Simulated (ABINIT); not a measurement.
Runs of ABINIT 10.8.3 (patched build) on CuO (Tenorite). The structure is monoclinic, space group C2/c (No. 15). The conventional cell has a = 4.684 Å, b = 3.423 Å, c = 5.129 Å, α = 90.00°, β = 99.54°, γ = 90.00°. Cu (site symmetry -1) is surrounded by 4 O at 1.95 to 1.96 Å. Around O (site symmetry 2) lie 4 Cu at 1.95 to 1.96 Å. 

```tsv
level	potentials or basis	cutoff (eV)	gap on the mesh (eV)	pressure (GPa)	largest force (eV/Å)
LDA	PseudoDojo NC SR LDA v0.4.1 standard	1034	none	-	0.50
LDA	PseudoDojo NC SR LDA v0.4.1 standard	1143	none	-	(a)
PBEsol	PseudoDojo NC SR PBEsol v0.4.1 standard	1143	none	-4.0	(b)
PBE	PseudoDojo NC SR PBE v0.4.1 standard	1143	none	-	0.29
PBE	unnamed-code NC PBE	1252	none	5.7	0.27
```

Alike in all rows: task single point; no spin polarisation; cell as given; k mesh 8 × 8 × 4; smearing fermi-dirac 0.05 eV.

Q: Fill in the values left out.

A: (a) 0.49; (b) 0.39.

Caveats: the run has no spin polarisation; semilocal functionals often make such compounds metallic where correlation or magnetic order opens a gap, which also shifts bond lengths.

A gap of «none» marks a metal or a gap under the smearing width.

Wall times with 4 atoms in the input: LDA single point (2 runs), 47 to 68 s each; PBE single point (2 runs), 80 to 97 s each; PBEsol single point, 92 s. They ran on 4 MPI ranks of various Arm Neoverse and Intel Xeon processors. This isn't a like-for-like benchmark. The hosts were shared, so the times are rough.
